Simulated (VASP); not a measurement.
A run of VASP 6.6.1 is set up as follows.

INCAR

```
PREC = Accurate
ENCUT = 520
EDIFF = 1E-6
ISMEAR = 0
SIGMA = 0.05
LREAL = F
LASPH = T
NELM = 100
ALGO = Normal
ISIF = 2
LWAVE = F
LCHARG = T
GGA = PE
LELF = T
LVHAR = T
NBANDS = 26
```

Contents of KPOINTS:

```
regular mesh
0
Gamma
  9 9 4
```

File POSCAR:

```
GaP
1.0
    3.8811120725      0.0000000000      0.0000000000
   -1.9405560363      3.3611416497      0.0000000000
    0.0000000000      0.0000000000      6.3936801415
Ga P
2 2
Direct
    0.6666666667      0.3333333333      0.5116806310
    0.3333333333      0.6666666667      1.0116806310
    0.6666666667      0.3333333333      0.8740497024
    0.3333333333      0.6666666667      0.3740497024
```

Potentials or basis: VASP PAW PBE potentials, release 64 (Ga_d, P).

Launch:

```bash
$ cat potpaw_PBE.64/Ga_d/POTCAR potpaw_PBE.64/P/POTCAR > POTCAR
$ mpirun -np 1 vasp_std > vasp.out
```

(1) What does it give for the largest force?

(2) Predict the pressure.

## Answers

(1) 0.778 eV/Å.

(2) 0.1 GPa.

Caveat: an odd mesh through Γ misses points on the zone boundary, where band edges often lie.

Run time: the PBE single point behind this (4 atoms in its input) needed 83 s (wall time) on one MPI rank of AMD EPYC 7R13 (Zen 3). The host was shared with other jobs, which can slow a run.
